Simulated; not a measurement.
The system is SnAu (Yuanjiangite).

```
Au Sn
1.0
     4.31400    0.00000    0.00000
    -2.15700    3.73603    0.00000
     0.00000    0.00000    5.51200
Au Sn
2 2
Direct
  0.00000 0.00000 0.50000
  0.00000 0.00000 0.00000
  0.66667 0.33333 0.75000
  0.33333 0.66667 0.25000
```

Below is the output of the program for this cell. Logs are shortened: lines on timing, memory, paths and dates and some standing lists are left out, and cuts for length are marked.

```text
Warning: RAYON_NUM_THREADS=2 ignored (pool sized by the plan → 2); use --threads N
Engine: dft, aarch64-unknown-linux-gnu
Pseudopotentials: kind: paw
Pseudopotential: Au, paw, valence charge 19, recommended cutoff 500 eV (meta_gga), Au.paw
Pseudopotential: Sn, paw, valence charge 14, recommended cutoff 500 eV (meta_gga), Sn.paw
Functional definition: r2SCAN
  parameter k0 = 0.174
  parameter k1 = 0.065
  parameter a1 = 4.9479
  exchange = r2scan_x(k0 = k0, k1 = k1, a1 = a1)
  correlation = r2scan_c
Crystal: 4 atoms, lattice volume = 88.838 Å³
Basis set: ecut = 500 eV, 2247 PW (Γ), exchange–correlation on 128×128×180 points (64 copies of the dense FFT grid, shifted against one another)
Bands: 40, of which v1, the nominal top of the filled ones, is band 33 counted from 1 (32 counted from 0)
Symmetry: 24 space group operations
Space group: P63/mmc (ITA 194), of the structure as read, at distance tolerance 4.5e-5 Å
k-points: 24 of 245
Non-local potential: Au, projectors of the file, l = 0: 3, l = 1: 2, l = 2: 2, l = 3: 1
Non-local potential: Sn, projectors of the file, l = 0: 2, l = 1: 2, l = 2: 2, l = 3: 2
PAW form: soft (Blöchl's): semilocal exchange-correlation on the pseudo side does not see the compensation charge
[... 82 lines left out ...]
  E_vxc        = -825.064354  (∫ρ·V_xc dr)
  E_paw        = -27780.231185  (= ΣΔE_a)
  E_vpaw       = -1477.731400  (= ΣTr[D̂ρ^β])
  E_aug_tail   = 0.001494  (compensation charges beyond the density's cutoff)
  E_vtau       = 56.142754  (kinetic-family band-sum trace: ∫τ·v_τ [+ j·A + Jᵃ·Aᵃ] dr)
  E_ewald      = -7786.700061
  E_core_change = 1.117992  (= ΣΔE_core)
  E_smearing   = -0.017220  (= −TS)
  E_closure    = 0.000000  (closes the sum)
  Σ components = -38404.815686   (vs F -38404.815686, Δ=0.00e0)
--- Forces (eV/Å), atoms counted from 1 ---
  atom   1  Au     0.00000000     0.00000000     0.00000000
  atom   2  Au    -0.00000000    -0.00000000     0.00000000
  atom   3  Sn    -0.00000000    -0.00000000     0.00000000
  atom   4  Sn    -0.00000000     0.00000000     0.00000000
  max |Σ_I F_I| component: 9.25e-18 eV/Å
--- Stress (GPa, compression-positive) ---
       -0.005319      -0.000000      -0.000000
       -0.000000      -0.005319      -0.000000
       -0.000000      -0.000000       0.033597
  P = ⅓ Tr σ = 0.0077 GPa (0.077 kbar)
--- Band table (eV; the first three rows and the last of 24) ---
  k-point 0: bands = ["-94.5484", "-94.5417", "-45.4896", "-45.3832", "-45.3832", "-45.3678", "-45.3678", "-45.3193", "-8.4683", "-8.4683", "-8.4520", "-8.4520", "-8.4455", "-8.4455", "-8.4283", "-8.4144", "-8.4072", "-8.4072", "2.6980", "7.1215", "7.2885", "7.4945", "7.5111", "7.5111", "8.3526", "8.3526", "8.9790", "8.9790", "9.9124", "9.9124", "12.8179", "14.8642", "14.8642", "17.1407", "17.1777", "17.3898", "17.3898", "18.1714", "20.1555", "20.1555"]
  k-point 1: bands = ["-94.5478", "-94.5424", "-45.4735", "-45.3818", "-45.3818", "-45.3693", "-45.3693", "-45.3357", "-8.4667", "-8.4667", "-8.4536", "-8.4536", "-8.4418", "-8.4418", "-8.4268", "-8.4155", "-8.4109", "-8.4109", "2.9202", "5.9065", "7.3651", "7.6493", "7.6493", "8.4439", "8.4439", "8.6361", "8.8561", "8.8561", "9.6465", "9.6465", "12.7094", "15.2590", "15.2590", "16.3625", "17.3041", "17.3041", "17.6483", "18.3697", "20.0328", "20.0328"]
  k-point 2: bands = ["-94.5461", "-94.5441", "-45.4311", "-45.3785", "-45.3779", "-45.3779", "-45.3731", "-45.3731", "-8.4627", "-8.4627", "-8.4576", "-8.4576", "-8.4324", "-8.4324", "-8.4230", "-8.4206", "-8.4206", "-8.4187", "3.5672", "4.5881", "8.0241", "8.0266", "8.0266", "8.5030", "8.5030", "8.7073", "8.7073", "8.7572", "9.1303", "9.1303", "13.3288", "14.8331", "16.1299", "16.1299", "16.9239", "16.9239", "18.6532", "18.6934", "19.8659", "19.9081"]
  k-point 23: bands = ["-94.5461", "-94.5440", "-45.4310", "-45.3785", "-45.3784", "-45.3783", "-45.3736", "-45.3735", "-8.4568", "-8.4519", "-8.4500", "-8.4452", "-8.4413", "-8.4381", "-8.4366", "-8.4266", "-8.4035", "-8.4030", "5.4657", "5.5485", "7.5016", "8.0042", "8.0394", "8.4512", "8.4745", "8.9155", "8.9927", "9.0545", "9.1077", "9.3258", "10.3116", "10.7329", "11.7727", "12.2764", "17.6435", "18.7831", "19.4530", "19.8938", "21.0837", "21.7023"]
--- Relaxed structure (4 steps of the walk, 3 accepted, 1 SCFs on fresh bases) ---
  F+E_penalty+E_count = -38404.81568611 eV   max|allowed force component| = 2.660e-17 eV/Å   (the final SCF, on the basis selected at the relaxed cell)
  cell:  # Å, volume = 92.0509 Å³
    - [4.3489587741409945, 0.0, 1.4741090470566985e-34]
    - [-2.1744793870704973, 3.7663087784173315, 1.9132026618689544e-18]
    - [1.88346988117869e-34, 2.8226654854090383e-18, 5.619879019172183]
  atoms:
    - { symbol: Au, position: [1.925929944387236e-34, -9.62964972193618e-35, 0.5000000000000001] }
    - { symbol: Au, position: [1.6899016971957605e-34, -1.3592317816800012e-34, 5.5504716323297134e-36] }
    - { symbol: Sn, position: [0.6666666666666667, 0.3333333333333334, 0.75] }
    - { symbol: Sn, position: [0.3333333333333334, 0.6666666666666669, 0.25000000000000006] }
```

Question: What input gives this log?

Answer: Relaxation of cell and atoms with r2SCAN, no spin polarisation. The files as run (others can give the same):

input.yaml
```yaml
crystal:
  lattice:
    - [4.314, 0.0, 0.0]
    - [-2.157, 3.7360335919, 0.0]
    - [0.0, 0.0, 5.512]
  atoms:
    - { symbol: Au, position: [0.0, 0.0, 0.5] }
    - { symbol: Au, position: [0.0, 0.0, 0.0] }
    - { symbol: Sn, position: [0.6666666667, 0.3333333333, 0.75] }
    - { symbol: Sn, position: [0.3333333333, 0.6666666667, 0.25] }
hamiltonian:
  xc: r2scan
  pseudopotentials: { kind: paw }
kpoints:
  mp_grid: { grid: [7, 7, 5] }
scf:
  occupations: { method: fermi_dirac, width: 0.05 }
output:
  forces: true
  stress: true
  eigenvalues: true
relax:
  f_tol: 0.01
  max_steps: 40
  cell: { stress_tol: 0.05 }
```

Potentials or basis: built-in PAW.
Command:
```bash
$ dft run input.yaml --threads 2 --pin off --max-ram 5632MiB --backend cpu --events-out ev --progress --plain --runs-dir out
```

Caveat: the plane-wave basis is chosen anew once the cell has moved, so the energies of steps on either side of that aren't comparable; the PAW data sets come from PBE, with cores solved anew for the run's functional, which leaves a small shift of forces and pressure.

Cost: the r2SCAN cell relaxation behind this (4 atoms in its input) took 29 s of wall time on 2 threads of Arm Neoverse V2, with a peak memory of 0.62 GiB. The host was shared, and the program was a development build.
